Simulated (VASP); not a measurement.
The system is Ni2P.

```
Ni P
1.0
     5.86200    0.00000    0.00000
    -2.93100    5.07664    0.00000
     0.00000    0.00000    3.37200
Ni P
6 3
Direct
  0.40005 0.00000 0.50000
  0.59995 0.59995 0.50000
  0.00000 0.40005 0.50000
  0.74005 0.00000 0.00000
  0.25995 0.25995 0.00000
  0.00000 0.74005 0.00000
  0.33333 0.66667 0.00000
  0.66667 0.33333 0.00000
  0.00000 0.00000 0.50000
```

```yaml
Program: VASP 6.6.1
Task: relaxation of cell and atoms
Functional: LDA
Potentials_or_basis: VASP PAW LDA potentials, release 64 (Ni, P)
Cutoff: 600 eV
k_mesh: 9 × 9 × 11
Occupations: methfessel-paxton, width 0.1 eV
Spin: no spin polarisation
```

At the start: pressure -12.8 GPa; volume 11.15 Å³/atom.

**Question.** How do energy, volume and symmetry change on relaxing?

**Answer.** Over 8 steps the energy falls by 28.2 meV/atom and the volume is 10.48 Å³/atom (-6.0 %); space group P-62m (No. 189, to 0.05 Å).

The path:
```tsv
step	energy change (eV)	largest force (eV/Å)	pressure (GPa)	volume (Å³)
1	0.0000	0.1207	-12.75	100.35
2	0.1247	0.2518	20.04	88.00
3	-0.2522	0.0822	-0.28	94.49
4	-0.2523	0.0826	0.03	94.38
5	-0.2536	0.0333	-0.01	94.35
6	-0.2538	0.0353	0.02	94.33
7	-0.2540	0.0174	-0.05	94.35
8	-0.2541	0.0029	-0.10	94.36
```

Final structure:
```cif
data_structure
_symmetry_space_group_name_H-M 'P 1'
_symmetry_Int_Tables_number 1
_cell_length_a 5.7510
_cell_length_b 5.7510
_cell_length_c 3.2944
_cell_angle_alpha 90.000
_cell_angle_beta 90.000
_cell_angle_gamma 120.000
_cell_volume 94.36
loop_
_atom_site_label
_atom_site_type_symbol
_atom_site_fract_x
_atom_site_fract_y
_atom_site_fract_z
_atom_site_occupancy
Ni1 Ni 0.40049 0.00000 0.50000 1
Ni2 Ni 0.59951 0.59951 0.50000 1
Ni3 Ni 0.00000 0.40049 0.50000 1
Ni4 Ni 0.74095 0.00000 0.00000 1
Ni5 Ni 0.25905 0.25905 0.00000 1
Ni6 Ni 0.00000 0.74095 0.00000 1
P1 P 0.33333 0.66667 0.00000 1
P2 P 0.66667 0.33333 0.00000 1
P3 P 0.00000 0.00000 0.50000 1
```

Cost: the LDA cell relaxation behind this (9 atoms in its input) took 16 min (wall time) on 4 MPI ranks of Intel Xeon Platinum 8259CL (Skylake/Cascade Lake). The command was `mpirun -np 4 vasp_std > vasp.out`. The host was shared with other jobs, which can slow a run.
